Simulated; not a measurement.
# Time and memory for K₂PbS₂O₈

```yaml
crystal:
  lattice:
    - [2.7967158925, 1.6146846734, 7.0837888294]
    - [-2.7967158925, 1.6146846734, 7.0837888294]
    - [0.0, -3.2293693468, 7.0837888294]
  atoms:
    - { symbol: K, position: [0.796275, 0.796275, 0.796275] }
    - { symbol: K, position: [0.203725, 0.203725, 0.203725] }
    - { symbol: Pb, position: [0.0, 0.0, 0.0] }
    - { symbol: S, position: [0.599059, 0.599059, 0.599059] }
    - { symbol: S, position: [0.400941, 0.400941, 0.400941] }
    - { symbol: O, position: [0.720711, 0.720711, 0.283194] }
    - { symbol: O, position: [0.283194, 0.720711, 0.720711] }
    - { symbol: O, position: [0.720711, 0.283194, 0.720711] }
    - { symbol: O, position: [0.279289, 0.716806, 0.279289] }
    - { symbol: O, position: [0.279289, 0.279289, 0.716806] }
    - { symbol: O, position: [0.331261, 0.331261, 0.331261] }
    - { symbol: O, position: [0.668739, 0.668739, 0.668739] }
    - { symbol: O, position: [0.716806, 0.279289, 0.279289] }
kpoints:
  mp_grid: { grid: [5, 5, 5] }
scf:
  occupations: { method: fermi_dirac, width: 0.02 }
hamiltonian:
  xc: pbe
  pseudopotentials: { kind: paw }
output:
  forces: true
  stress: true
  populations: true
  efg:
    quadrupole_moments_barn: { K: 0.0603, S: -0.0694, O: -0.02558 }
    contact_densities: true
  write_density: true
  write_potential: true
  elf: true
  volumetric_format: npy
```

```sh
dft run input.yaml --threads 1 --pin off --max-ram 2560MiB --backend cpu --events-out ev --progress --plain --runs-dir out
```

It runs on 1 thread of Arm Neoverse V1 (aarch64; 8 cores open to the job, memory cap 2.5 GiB, no GPU), a shared host with a load of 0.8 a core.

Q: How much time and memory should be set aside?

A: About 24 s of wall time (24 s of CPU time) and 0.64 GiB. The run holds 92 valence electrons in 59 bands, about 3761 plane waves a k-point and 19 irreducible k-points, and took 7 SCF iterations. Times on a shared host vary by tens of per cent.
